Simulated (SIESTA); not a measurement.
HgS:

```xyz
2
Lattice="0.0000 2.9259 2.9259 2.9259 0.0000 2.9259 2.9259 2.9259 0.0000" Properties=species:S:1:pos:R:3 pbc="T T T"
Hg    0.0000    0.0000    0.0000
S     4.3888    4.3888    4.3888
```

Measurements of this composition are mostly on another form, of space group No. 152.

Base run:

- Program: SIESTA 5.4.2
- Functional: PBE
- Potentials or basis: SG15 1.2 (PBE files) or PseudoDojo by element
- Basis: DZP (energy shift 0.003 Ry; two zetas on semicore shells)
- Grid cutoff: 800 Ry
- Energy shift: 0.003 Ry
- k mesh: 8 × 8 × 8
- Occupations: fermi-dirac, width 0.05 eV
- Spin: no spin polarisation

Its results: band gap on the k mesh 1.41 eV, direct; pressure 4.1 GPa.

**Question.** The run is repeated on the same cell with these changes: potentials or basis from SG15 1.2 (PBE files) or PseudoDojo by element to SPMS 1.0 (PBE files) or PseudoDojo by element. What comes out?

**Answer.** Band gap on the k mesh 1.25 eV, direct; pressure 4.3 GPa.

Caveats: spin-orbit coupling is left out, which moves the levels of the heavy elements; the basis of atomic orbitals isn't converged, which shifts pressures, moduli and gaps; short orbitals over semicore shells can move pressures by several GPa (some runs); the valence orbitals were made in a potential fitted to the semicore shell under them, which widens gaps by tenths of an eV or more (some runs).

Run times: of two timed runs behind this (PBE band structure; inputs of 2 atoms), the shorter took 25 s of wall time and the longer 46 s, on one thread of AMD EPYC 7571 or Arm Neoverse V1. Launch command of the longer: `siesta < HgS.fdf > HgS.out 2>&1`. The hosts were shared, so the times are rough.
